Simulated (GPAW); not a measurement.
MgB2:

```
Mg B
1.0
     3.08500    0.00000    0.00000
    -1.54250    2.67169    0.00000
     0.00000    0.00000    3.52300
Mg B
1 2
Direct
  0.00000 0.00000 0.00000
  0.66667 0.33333 0.50000
  0.33333 0.66667 0.50000
```

| Property | Result |
| --- | --- |
| Program | GPAW 26.7.0 |
| Task | relaxation of cell and atoms |
| Functional | PBEsol |
| Dispersion | D4 |
| Potentials or basis | PAW data sets generated in the run's folder for this functional |
| Cutoff | 800 eV |
| Basis | pw |
| k mesh | 7 × 7 × 5 |
| Occupations | fermi-dirac, width 0.05 eV |
| Spin | no spin polarisation |

At the start: pressure -5.6 GPa; volume 9.68 Å³/atom.

**Question.** Where does the relaxation end?

**Answer.** Over 7 steps the energy falls by 6.2 meV/atom and the volume is 9.31 Å³/atom (-3.8 %); space group P6/mmm (No. 191, to 0.05 Å).

The path:
| step | energy change (eV) | largest force (eV/Å) | pressure (GPa) | volume (Å³) |
| --- | --- | --- | --- | --- |
| 1 | 0.0000 | 0.0000 | -5.55 | 29.04 |
| 2 | -0.0043 | 0.0000 | -4.87 | 28.90 |
| 3 | -0.0175 | 0.0000 | 0.15 | 27.96 |
| 4 | -0.0177 | 0.0000 | 0.01 | 27.98 |
| 5 | -0.0184 | 0.0000 | -0.37 | 28.01 |
| 6 | -0.0186 | 0.0000 | -0.26 | 27.97 |
| 7 | -0.0186 | 0.0000 | -0.06 | 27.93 |

Final structure:
```yaml
crystal:
  lattice:
    - [3.05476, 0.00000, 0.00000]
    - [-1.52738, 2.64550, 0.00000]
    - [0.00000, 0.00000, 3.45629]
  atoms:
    - { symbol: Mg, position: [0.00000, 0.00000, 0.00000] }
    - { symbol: B, position: [0.66667, 0.33333, 0.50000] }
    - { symbol: B, position: [0.33333, 0.66667, 0.50000] }
```

Caveat: the real-space grid changes only in steps as the cell moves; pairwise dispersion overbinds metals, which lowers pressure and volume.

Time and hardware: a run of the PBEsol+D4 cell relaxation behind this (3 atoms in its input) needed 1.8 min on one thread of Arm Neoverse V1. The host was shared, so the time is rough.
